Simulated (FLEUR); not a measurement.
# MnPt (P4/mmm) in FLEUR: notebook

The runs below take MnPt through band structure, equation of state, with SCAN.

Everything below comes from runs of FLEUR MaX-R8.1 (later development tree). Logs are shortened: lines on timing, memory, paths and dates and some standing lists are left out, and cuts for length are marked.

**1. The structure**

The structure is tetragonal, space group P4/mmm (No. 123). The conventional cell has a = 2.830 Å, b = 2.830 Å, c = 3.660 Å, α = 90.00°, β = 90.00°, γ = 90.00°. Pt (site symmetry 4/mmm) has 8 Mn at 2.71 Å and 4 Pt at 2.83 Å as nearest neighbours. Mn (site symmetry 4/mmm) has 8 Pt at 2.71 Å and 4 Mn at 2.83 Å as nearest neighbours.

**2. Band structure, SCAN, collinear spin, ferromagnetic start**

File inp.xml:

```xml
<?xml version="1.0" encoding="UTF-8" standalone="no"?>
<fleurInput fleurInputVersion="0.39">
   <comment>
      MnPt                                                                                                
   </comment>
   <calculationSetup>
      <cutoffs Kmax="4.73" Gmax="14.7" GmaxXC="14.7" numbands="0"/>
      <scfLoop itmax="80" minDistance="0.0001" maxIterBroyd="30" imix="Anderson" alpha="0.05" precondParam="0.0" spinf="2.0" sdNocoIR="T"/>
      <coreElectrons ctail="F" frcor="F" kcrel="0" coretail_lmax="0"/>
      <xcFunctional name="LibXC" relativisticCorrections="F">
         <LibXCName exchange="mgga_x_scan" correlation="mgga_c_scan"/>
         <AuxGGA exchange="117" correlation="130"/>
      </xcFunctional>
      <magnetism jspins="2"/>
      <soc l_soc="F" theta="0.0" phi="0.0" spav="F"/>
      <expertModes spex="0" secvar="F"/>
      <geometryOptimization l_f="F" forcealpha="1.0" forcemix="BFGS" epsdisp="0.00001" epsforce="0.00001"/>
      <ldaU l_linMix="F" mixParam="0.05" spinf="1.0"/>
   </calculationSetup>
   <cell>
      <bzIntegration valenceElectrons="33.0" mode="hist" fermiSmearingEnergy="0.00183747">
         <kPointListSelection listName="default-1"/>
         <!-- k-points included here -->
         <xi:include xmlns:xi="http://www.w3.org/2001/XInclude" href="kpts.xml"> </xi:include>
      </bzIntegration>
      <!-- symmetry operations included here -->
[... 35 lines left out ...]
         </electronConfig>
         <energyParameters s="4" p="4" d="3" f="4"/>
         <lo type="SCLO" l="0" n="3" eDeriv="0"/>
         <lo type="SCLO" l="1" n="3" eDeriv="0"/>
         <lo type="SCLO" l="1" n="3" eDeriv="1"/>
         <lo type="SCLO" l="2" n="3" eDeriv="2"/>
         <lo type="SCLO" l="3" n="4" eDeriv="2"/>
      </species>
   </atomSpecies>
   <atomGroups>
      <atomGroup species="Platinum (Pt)">
         <relPos label="                   1">1.000/2.000 1.000/2.000 1.000/2.000</relPos>
         <force calculate="T" relaxXYZ="TTT"/>
      </atomGroup>
      <atomGroup species="Manganese 4.000">
         <relPos label="                   2">.0000000000 .0000000000 .0000000000</relPos>
         <force calculate="T" relaxXYZ="TTT"/>
      </atomGroup>
   </atomGroups>
   <output dos="F" band="F" slice="F">
      <checks vchk="F" cdinf="F"/>
      <bandDOS minEnergy="-.5*Htr" maxEnergy="0.5*Htr" sigma="0.015" storeEVData="T"/>
      <vacuumDOS vacdos="F" integ="F" star="F" nstars="0" locx1="0.0" locy1="0.0" locx2="0.0" locy2="0.0" nstm="0" tworkf="0.0"/>
      <unfoldingBand unfoldBand="F" supercellX="1" supercellY="1" supercellZ="1"/>
      <plotting iplot="0" polar="F">
         <plot TwoD="T" vec1="  1.0  0.0  0.0" vec2="  0.0  1.0  0.0" vec3="  0.0  0.0  1.0" zero="  0.0  0.0  0.0" file="plot"/>
      </plotting>
      <chargeDensitySlicing numkpt="0" minEigenval="0.0" maxEigenval="0.0" nnne="0" pallst="F"/>
      <specialOutput eonly="F"/>
      <moessbauerParams electricFieldGradient="T" isomerShift="T" coreHyperfine="T" valenceHyperfine="T"/>
      <magneticCircularDichroism mcd="F" energyLo="-10.0" energyUp="0.0"/>
   </output>
  <!-- We include the file relax.xml here to enable relaxations (see documentation) -->
  <xi:include xmlns:xi="http://www.w3.org/2001/XInclude" href="relax.xml"> <xi:fallback/> </xi:include>
</fleurInput>
```

File crystal.txt:

```
MnPt
&input cartesian=F /
2.8300000000  0.0000000000  0.0000000000
0.0000000000  2.8300000000  0.0000000000
0.0000000000  0.0000000000  3.6600000000
1.8897261246
1.0 1.0 1.0

2
78 0.5000000000  0.5000000000  0.5000000000
25 0.0000000000  0.0000000000  0.0000000000 : 4.000

&kpt div1=9 div2=9 div3=7 gamma=T /
```

File inp.xml (bands):

```
<?xml version="1.0" encoding="UTF-8" standalone="no"?>
<fleurInput fleurInputVersion="0.39">
   <comment>
      MnPt                                                                                                
   </comment>
   <calculationSetup>
      <cutoffs Kmax="4.73" Gmax="14.7" GmaxXC="14.7" numbands="0"/>
      <scfLoop itmax="80" minDistance="0.0001" maxIterBroyd="30" imix="Anderson" alpha="0.05" precondParam="0.0" spinf="2.0" sdNocoIR="T"/>
      <coreElectrons ctail="F" frcor="F" kcrel="0" coretail_lmax="0"/>
      <xcFunctional name="LibXC" relativisticCorrections="F">
         <LibXCName exchange="mgga_x_scan" correlation="mgga_c_scan"/>
         <AuxGGA exchange="117" correlation="130"/>
      </xcFunctional>
      <magnetism jspins="2"/>
      <soc l_soc="F" theta="0.0" phi="0.0" spav="F"/>
      <expertModes spex="0" secvar="F"/>
      <geometryOptimization l_f="F" forcealpha="1.0" forcemix="BFGS" epsdisp="0.00001" epsforce="0.00001"/>
      <ldaU l_linMix="F" mixParam="0.05" spinf="1.0"/>
   </calculationSetup>
   <cell>
      <bzIntegration valenceElectrons="33.0" mode="hist" fermiSmearingEnergy="0.00183747">
         <kPointListSelection listName="path-1"/>
         <!-- k-points included here -->
         <xi:include xmlns:xi="http://www.w3.org/2001/XInclude" href="kpts.xml"> </xi:include>
      </bzIntegration>
      <!-- symmetry operations included here -->
[... 35 lines left out ...]
         </electronConfig>
         <energyParameters s="4" p="4" d="3" f="4"/>
         <lo type="SCLO" l="0" n="3" eDeriv="0"/>
         <lo type="SCLO" l="1" n="3" eDeriv="0"/>
         <lo type="SCLO" l="1" n="3" eDeriv="1"/>
         <lo type="SCLO" l="2" n="3" eDeriv="2"/>
         <lo type="SCLO" l="3" n="4" eDeriv="2"/>
      </species>
   </atomSpecies>
   <atomGroups>
      <atomGroup species="Platinum (Pt)">
         <relPos label="                   1">1.000/2.000 1.000/2.000 1.000/2.000</relPos>
         <force calculate="T" relaxXYZ="TTT"/>
      </atomGroup>
      <atomGroup species="Manganese 4.000">
         <relPos label="                   2">.0000000000 .0000000000 .0000000000</relPos>
         <force calculate="T" relaxXYZ="TTT"/>
      </atomGroup>
   </atomGroups>
   <output dos="F" band="T" slice="F">
      <checks vchk="F" cdinf="F"/>
      <bandDOS minEnergy="-.5*Htr" maxEnergy="0.5*Htr" sigma="0.015" storeEVData="T"/>
      <vacuumDOS vacdos="F" integ="F" star="F" nstars="0" locx1="0.0" locy1="0.0" locx2="0.0" locy2="0.0" nstm="0" tworkf="0.0"/>
      <unfoldingBand unfoldBand="F" supercellX="1" supercellY="1" supercellZ="1"/>
      <plotting iplot="0" polar="F">
         <plot TwoD="T" vec1="  1.0  0.0  0.0" vec2="  0.0  1.0  0.0" vec3="  0.0  0.0  1.0" zero="  0.0  0.0  0.0" file="plot"/>
      </plotting>
      <chargeDensitySlicing numkpt="0" minEigenval="0.0" maxEigenval="0.0" nnne="0" pallst="F"/>
      <specialOutput eonly="F"/>
      <moessbauerParams electricFieldGradient="T" isomerShift="T" coreHyperfine="T" valenceHyperfine="T"/>
      <magneticCircularDichroism mcd="F" energyLo="-10.0" energyUp="0.0"/>
   </output>
  <!-- We include the file relax.xml here to enable relaxations (see documentation) -->
  <xi:include xmlns:xi="http://www.w3.org/2001/XInclude" href="relax.xml"> <xi:fallback/> </xi:include>
</fleurInput>
```

Potentials or basis: all-electron, FLAPW.

On the command line:

```bash
inpgen -f crystal.txt -profile fastHighL
# inp.xml edited to the form shown
fleur_MPI
fleur_MPI   # second run, on inp.xml (bands)
```

Log:

```text
Welcome to FLEUR        (www.flapw.de)
      MaX-Release 8.1          (www.max-centre.eu)
 func_ids         267         263         267         263
 MetaGGA potential functional detected - V_tau will be computed
 Auxiliary Potential for radial basis: exchange=         117  correlation=         130
The functional 'SCAN exchange of Sun, Ruzsinszky, and Perdew' is an exchange functional, it belongs to the 'MGGA' family and is defined in the reference(s):
[1] J. Sun, A. Ruzsinszky, and J. P. Perdew.,  Phys. Rev. Lett. 115, 036402 (2015)
The functional 'SCAN correlation of Sun, Ruzsinszky, and Perdew' is a correlation functional, it belongs to the 'MGGA' family and is defined in the reference(s):
[1] J. Sun, A. Ruzsinszky, and J. P. Perdew.,  Phys. Rev. Lett. 115, 036402 (2015)
 Using same functional for VXC and EXC

 ========== k-point set info ==========
 Selected k-point list: default-1
 k-point list type: mesh
 9 x 9 x 7
 Number of k points: 60

 ------------Calculation Setup---------------------------
 Number of MPI-tasks      :            1
 Number of PE/node        :            1
 Number of OMP-threads    :            1
 Most efficient MPI parallelization for:
           1           2           3           4           5           6          10          12          15          20          30          60
 Additional eigenvalue parallelization possible
 Number of basis functions:          435
 Approximate size of matrices (H+S) per k-point:         0.003 GB
 --------------------------------------------------------
The functional 'Hammer, Hansen, and Norskov' is an exchange functional, it belongs to the 'GGA' family and is defined in the reference(s):
[... 6 lines left out ...]
 Reset of history
 Reset of history
 Iteration:     1   Distance:      69.20284363 me/bohr^3
The functional 'Hammer, Hansen, and Norskov' is an exchange functional, it belongs to the 'GGA' family and is defined in the reference(s):
[1] B. Hammer, L. B. Hansen, and J. K. Nørskov.,  Phys. Rev. B 59, 7413 (1999)
The functional 'Perdew, Burke & Ernzerhof' is a correlation functional, it belongs to the 'GGA' family and is defined in the reference(s):
[1] J. P. Perdew, K. Burke, and M. Ernzerhof.,  Phys. Rev. Lett. 77, 3865 (1996)
[2] J. P. Perdew, K. Burke, and M. Ernzerhof.,  Phys. Rev. Lett. 78, 1396 (1997)
 Using same functional for VXC and EXC
 Iteration:     2   Distance:      62.97544568 me/bohr^3
The functional 'Hammer, Hansen, and Norskov' is an exchange functional, it belongs to the 'GGA' family and is defined in the reference(s):
[1] B. Hammer, L. B. Hansen, and J. K. Nørskov.,  Phys. Rev. B 59, 7413 (1999)
The functional 'Perdew, Burke & Ernzerhof' is a correlation functional, it belongs to the 'GGA' family and is defined in the reference(s):
[1] J. P. Perdew, K. Burke, and M. Ernzerhof.,  Phys. Rev. Lett. 77, 3865 (1996)
[2] J. P. Perdew, K. Burke, and M. Ernzerhof.,  Phys. Rev. Lett. 78, 1396 (1997)
 Using same functional for VXC and EXC
 Iteration:     3   Distance:      59.67530459 me/bohr^3
The functional 'Hammer, Hansen, and Norskov' is an exchange functional, it belongs to the 'GGA' family and is defined in the reference(s):
[1] B. Hammer, L. B. Hansen, and J. K. Nørskov.,  Phys. Rev. B 59, 7413 (1999)
The functional 'Perdew, Burke & Ernzerhof' is a correlation functional, it belongs to the 'GGA' family and is defined in the reference(s):
[1] J. P. Perdew, K. Burke, and M. Ernzerhof.,  Phys. Rev. Lett. 77, 3865 (1996)
[2] J. P. Perdew, K. Burke, and M. Ernzerhof.,  Phys. Rev. Lett. 78, 1396 (1997)
 Using same functional for VXC and EXC
 Iteration:     4   Distance:      19.01839518 me/bohr^3
The functional 'Hammer, Hansen, and Norskov' is an exchange functional, it belongs to the 'GGA' family and is defined in the reference(s):
[1] B. Hammer, L. B. Hansen, and J. K. Nørskov.,  Phys. Rev. B 59, 7413 (1999)
The functional 'Perdew, Burke & Ernzerhof' is a correlation functional, it belongs to the 'GGA' family and is defined in the reference(s):
[1] J. P. Perdew, K. Burke, and M. Ernzerhof.,  Phys. Rev. Lett. 77, 3865 (1996)
[2] J. P. Perdew, K. Burke, and M. Ernzerhof.,  Phys. Rev. Lett. 78, 1396 (1997)
 Using same functional for VXC and EXC
 Iteration:     5   Distance:       8.72839529 me/bohr^3
The functional 'Hammer, Hansen, and Norskov' is an exchange functional, it belongs to the 'GGA' family and is defined in the reference(s):
[1] B. Hammer, L. B. Hansen, and J. K. Nørskov.,  Phys. Rev. B 59, 7413 (1999)
The functional 'Perdew, Burke & Ernzerhof' is a correlation functional, it belongs to the 'GGA' family and is defined in the reference(s):
[1] J. P. Perdew, K. Burke, and M. Ernzerhof.,  Phys. Rev. Lett. 77, 3865 (1996)
[2] J. P. Perdew, K. Burke, and M. Ernzerhof.,  Phys. Rev. Lett. 78, 1396 (1997)
 Using same functional for VXC and EXC
 Iteration:     6   Distance:       5.24861997 me/bohr^3
The functional 'Hammer, Hansen, and Norskov' is an exchange functional, it belongs to the 'GGA' family and is defined in the reference(s):
[1] B. Hammer, L. B. Hansen, and J. K. Nørskov.,  Phys. Rev. B 59, 7413 (1999)
The functional 'Perdew, Burke & Ernzerhof' is a correlation functional, it belongs to the 'GGA' family and is defined in the reference(s):
[1] J. P. Perdew, K. Burke, and M. Ernzerhof.,  Phys. Rev. Lett. 77, 3865 (1996)
[2] J. P. Perdew, K. Burke, and M. Ernzerhof.,  Phys. Rev. Lett. 78, 1396 (1997)
 Using same functional for VXC and EXC
[... 89 lines left out ...]
[2] J. P. Perdew, K. Burke, and M. Ernzerhof.,  Phys. Rev. Lett. 78, 1396 (1997)
 Using same functional for VXC and EXC
 Iteration:    20   Distance:       0.00061161 me/bohr^3
The functional 'Hammer, Hansen, and Norskov' is an exchange functional, it belongs to the 'GGA' family and is defined in the reference(s):
[1] B. Hammer, L. B. Hansen, and J. K. Nørskov.,  Phys. Rev. B 59, 7413 (1999)
The functional 'Perdew, Burke & Ernzerhof' is a correlation functional, it belongs to the 'GGA' family and is defined in the reference(s):
[1] J. P. Perdew, K. Burke, and M. Ernzerhof.,  Phys. Rev. Lett. 77, 3865 (1996)
[2] J. P. Perdew, K. Burke, and M. Ernzerhof.,  Phys. Rev. Lett. 78, 1396 (1997)
 Using same functional for VXC and EXC
 Iteration:    21   Distance:       0.00045066 me/bohr^3
The functional 'Hammer, Hansen, and Norskov' is an exchange functional, it belongs to the 'GGA' family and is defined in the reference(s):
[1] B. Hammer, L. B. Hansen, and J. K. Nørskov.,  Phys. Rev. B 59, 7413 (1999)
The functional 'Perdew, Burke & Ernzerhof' is a correlation functional, it belongs to the 'GGA' family and is defined in the reference(s):
[1] J. P. Perdew, K. Burke, and M. Ernzerhof.,  Phys. Rev. Lett. 77, 3865 (1996)
[2] J. P. Perdew, K. Burke, and M. Ernzerhof.,  Phys. Rev. Lett. 78, 1396 (1997)
 Using same functional for VXC and EXC
 Iteration:    22   Distance:       0.00025120 me/bohr^3
The functional 'Hammer, Hansen, and Norskov' is an exchange functional, it belongs to the 'GGA' family and is defined in the reference(s):
[1] B. Hammer, L. B. Hansen, and J. K. Nørskov.,  Phys. Rev. B 59, 7413 (1999)
The functional 'Perdew, Burke & Ernzerhof' is a correlation functional, it belongs to the 'GGA' family and is defined in the reference(s):
[1] J. P. Perdew, K. Burke, and M. Ernzerhof.,  Phys. Rev. Lett. 77, 3865 (1996)
[2] J. P. Perdew, K. Burke, and M. Ernzerhof.,  Phys. Rev. Lett. 78, 1396 (1997)
 Using same functional for VXC and EXC
 Iteration:    23   Distance:       0.00024793 me/bohr^3
The functional 'Hammer, Hansen, and Norskov' is an exchange functional, it belongs to the 'GGA' family and is defined in the reference(s):
[1] B. Hammer, L. B. Hansen, and J. K. Nørskov.,  Phys. Rev. B 59, 7413 (1999)
The functional 'Perdew, Burke & Ernzerhof' is a correlation functional, it belongs to the 'GGA' family and is defined in the reference(s):
[1] J. P. Perdew, K. Burke, and M. Ernzerhof.,  Phys. Rev. Lett. 77, 3865 (1996)
[2] J. P. Perdew, K. Burke, and M. Ernzerhof.,  Phys. Rev. Lett. 78, 1396 (1997)
 Using same functional for VXC and EXC
 Iteration:    24   Distance:       0.00006812 me/bohr^3

 ********************************************************************
 Run finished successfully
 Stop message:
   all done
 ********************************************************************
```

Run time: 4.2 min. Hardware: 1 thread of Arm Neoverse V1, shared host; peak memory 0.18 GiB.

What came out:

```
Free energy                                           : -533476.0520 eV
Band gap along the path                               : none (metal or under the smearing width)
Net moment                                            : 4.40 μB per cell
Site moments                                          : Pt +0.30; Mn +3.91 μB
Valence electrons inside the program's atomic spheres : Pt 16.55; Mn 12.97 (radii Pt 2.48, Mn 2.07 bohr)
```

Levels at the corners of the path, in eV from the Fermi level:
Spin up:
```
point  band 15  band 16  band 17  band 18  band 19  band 20  band 21  band 22  band 23  band 24
    Γ    -2.42    -1.82    -0.61    -0.33    -0.33     2.77    10.58    10.73    10.73    17.04
    X    -2.74    -2.71    -2.23    -1.75    -0.24     1.48    10.76    11.22    12.82    13.88
    M    -0.67    -0.27    -0.27     0.26     0.90     0.90     6.53     9.81    11.81    12.40
    Γ    -2.42    -1.82    -0.61    -0.33    -0.33     2.77    10.58    10.73    10.73    17.04
    Z    -2.44    -2.44    -2.33    -2.33    -2.01    -1.09    15.23    15.70    15.70    16.28
    R    -1.58    -0.86    -0.66    -0.55    -0.54    -0.41     4.17     7.02    16.00    16.07
    A    -2.35    -1.83    -1.60     0.27     6.60     6.60     6.96     7.72     8.01     8.53
    Z    -2.44    -2.44    -2.33    -2.33    -2.01    -1.09    15.23    15.70    15.70    16.28
    X    -2.74    -2.71    -2.23    -1.75    -0.24     1.48    10.76    11.22    12.82    13.88
    R    -1.58    -0.86    -0.66    -0.55    -0.54    -0.41     4.17     7.02    16.00    16.07
    M    -0.67    -0.27    -0.27     0.26     0.90     0.90     6.53     9.81    11.81    12.40
    A    -2.35    -1.83    -1.60     0.27     6.60     6.60     6.96     7.72     8.01     8.53
```
Spin down:
```csv
point,band 11,band 12,band 13,band 14,band 15,band 16,band 17,band 18
Γ,-5.37,-2.30,-2.30,-1.13,1.34,2.54,3.35,3.51
X,-4.22,-3.19,-2.69,-1.58,0.41,0.89,2.03,2.11
M,-4.65,-4.65,0.91,1.42,1.42,2.03,3.66,3.66
Γ,-5.37,-2.30,-2.30,-1.13,1.34,2.54,3.35,3.51
Z,-4.81,-2.16,-2.15,-2.15,-0.98,0.50,2.30,2.30
R,-3.05,-2.39,-2.24,-0.48,-0.45,1.42,1.68,3.32
A,-4.63,-1.36,-1.17,-0.34,-0.34,0.92,3.09,4.15
Z,-4.81,-2.16,-2.15,-2.15,-0.98,0.50,2.30,2.30
X,-4.22,-3.19,-2.69,-1.58,0.41,0.89,2.03,2.11
R,-3.05,-2.39,-2.24,-0.48,-0.45,1.42,1.68,3.32
M,-4.65,-4.65,0.91,1.42,1.42,2.03,3.66,3.66
A,-4.63,-1.36,-1.17,-0.34,-0.34,0.92,3.09,4.15
```

Core levels (eV from the Fermi level):
| atom | levels |
| --- | --- |
| 1 Pt | 1s1/2 -78314.5, 2s1/2 -13744.2, 2p1/2 -13169.9, 2p3/2 -11440.7, 3s1/2 -3225.5, 3p1/2 -2968.4, 3p3/2 -2588.3, 4s1/2 -690.5, 3d3/2 -2161.4, 3d5/2 -2079.5, 4p1/2 -581.5, 4p3/2 -491.0, 4d3/2 -312.8, 4d5/2 -296.0, 4f5/2 -68.4, 4f7/2 -64.9 |
| 2 Mn | 1s1/2 -6422.0, 2s1/2 -737.6, 2p1/2 -630.4, 2p3/2 -620.0 |

Caveat: the meta-GGA is that of a development version, with a GGA for the radial functions and cores and without core tails; spin-orbit coupling is left out, which moves the levels of the heavy elements.

(Continued in part 2 of 2.)
